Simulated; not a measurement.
SrC2: band structure with LDA

The system is SrC2.

```
Sr C
1.0
    -2.05715    2.05715    3.38300
     2.05715   -2.05715    3.38300
     2.05715    2.05715   -3.38300
Sr C
1 2
Direct
  0.00000 0.00000 0.00000
  0.58800 0.58800 0.00000
  0.41200 0.41200 0.00000
```

- Program: an electronic-structure code
- Task: band structure
- Functional: LDA
- Potentials or basis: built-in PAW
- Cutoff: 420 eV (not typed: the program's choice for these potentials)
- k mesh: 9 × 9 × 9
- Occupations: fermi-dirac, width 0.05 eV
- Spin: no spin polarisation
- Path: [["G", "X", "Y", "S", "G", "Z", "S1", "N", "P", "Y1", "Z"], ["X", "P"]]
- Points for each segment of the path: 14

The pressure is 2.5 GPa, the largest force is 6.008 eV/Å and the band gap on the k mesh is 1.82 eV, indirect (least direct gap 2.58 eV). The band gap along the path is 1.76 eV, indirect (least direct gap 2.52 eV).

Forces on the atoms (eV/Å):
```
Sr   0.000  0.000  0.000
C    0.000  0.000  6.008
C    0.000  0.000 -6.008
```

Stress tensor (GPa, compression positive):
```
-4.02  0.00  0.00
 0.00 -4.02  0.00
 0.00  0.00 15.48
```

Levels at the corners of the path, in eV from the valence-band top:
```tsv
point	band 5	band 6	band 7	band 8	band 9	band 10	band 11	band 12	band 13	band 14
Γ	-12.48	-2.18	-1.86	-1.08	-1.08	3.72	3.72	4.49	5.30	6.65
X	-12.33	-2.32	-2.03	-1.38	-0.75	1.76	6.37	7.33	8.37	8.49
Y	-12.17	-2.75	-1.98	-1.92	-0.43	3.25	6.27	6.65	7.34	8.94
S	-12.08	-3.02	-2.32	-1.73	-0.29	4.94	5.69	6.73	7.60	7.78
Γ	-12.48	-2.18	-1.86	-1.08	-1.08	3.72	3.72	4.49	5.30	6.65
Z	-12.35	-3.23	-1.41	-1.41	-0.02	3.24	5.84	7.29	7.40	7.40
S1	-12.08	-3.02	-2.32	-1.73	-0.29	4.94	5.69	6.73	7.60	7.78
N	-11.96	-3.45	-2.18	-1.83	-0.29	5.14	6.25	6.39	6.96	7.17
P	-12.29	-2.80	-1.80	-1.80	-0.10	3.53	3.53	7.68	8.25	8.69
Y1	-12.17	-2.75	-1.98	-1.92	-0.43	3.25	6.27	6.65	7.34	8.94
Z	-12.35	-3.23	-1.41	-1.41	-0.02	3.24	5.84	7.29	7.40	7.40
X	-12.33	-2.32	-2.03	-1.38	-0.75	1.76	6.37	7.33	8.37	8.49
P	-12.29	-2.80	-1.80	-1.80	-0.10	3.53	3.53	7.68	8.25	8.69
```

It took 5 s on 2 threads of Arm Neoverse V1, on a shared host, peak memory 0.34 GiB.

Caveat: the k mesh misses the band edges, so the gap on the mesh is wider than the one along the path; the PAW data sets come from PBE, with cores solved anew for the run's functional, which leaves a small shift of forces and pressure; forces of over 1 eV/Å show positions far from the minimum, so gaps and moduli don't describe the material at rest.
